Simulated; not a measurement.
**BiO: the effect of functional**

BiO:

```
Bi O
1.0
     1.99990    1.15464    3.12233
    -1.99990    1.15464    3.12233
     0.00000   -2.30928    3.12233
Bi O
1 1
Direct
  0.00727 0.00727 0.00727
  0.26773 0.26773 0.26773
```

The cell comes from a database or a generator and needn't be the stable form of this composition.

Alike in all runs:

```yaml
Program: an electronic-structure code
Task: projected density of states
Potentials_or_basis: built-in PAW
k_mesh: 5 × 5 × 5
Occupations: fermi-dirac, width 0.05 eV
Spin: no spin polarisation
```

```csv
functional,cutoff,pressure (GPa)
LDA,420 eV (not typed: the program's choice for these potentials),-5.1
PBEsol,420 eV (not typed: the program's choice for these potentials),-3.0
RPBE,420 eV (not typed: the program's choice for these potentials),2.4
revPBE,420 eV (not typed: the program's choice for these potentials),1.9
BLYP,420 eV (not typed: the program's choice for these potentials),?
r2SCAN,500 eV (not typed: the program's choice for these potentials),-2.1
HSE06,420 eV (not typed: the program's choice for these potentials),-2.9
PBE0,420 eV (not typed: the program's choice for these potentials),-3.1
r2SCAN0,500 eV (not typed: the program's choice for these potentials),-4.3
```

What does the run with functional BLYP give?

Pressure 4.0 GPa.

Caveats: all runs use coarse meshes; spin-orbit coupling is left out, which moves the levels of the heavy elements; an odd number of electrons without spin polarisation forces a metal; a magnetic or distorted state may lie lower; the PAW data sets come from PBE, with cores solved anew for the run's functional, which leaves a small shift of forces and pressure; the thresholds are loose for stress (some runs).

Runs at the PBE level aren't shown here.

Timing: 9 timed runs behind this (inputs of 2 atoms) took 2.9 to 34 s of wall time each (median 3.1 s), on 2 threads of Arm Neoverse V1. Launch command: `dft run input.yaml --threads 2 --pin off --max-ram 5632MiB --backend cpu --events-out ev --progress --plain --runs-dir out`. The hosts were shared with other jobs. The program was a development build.
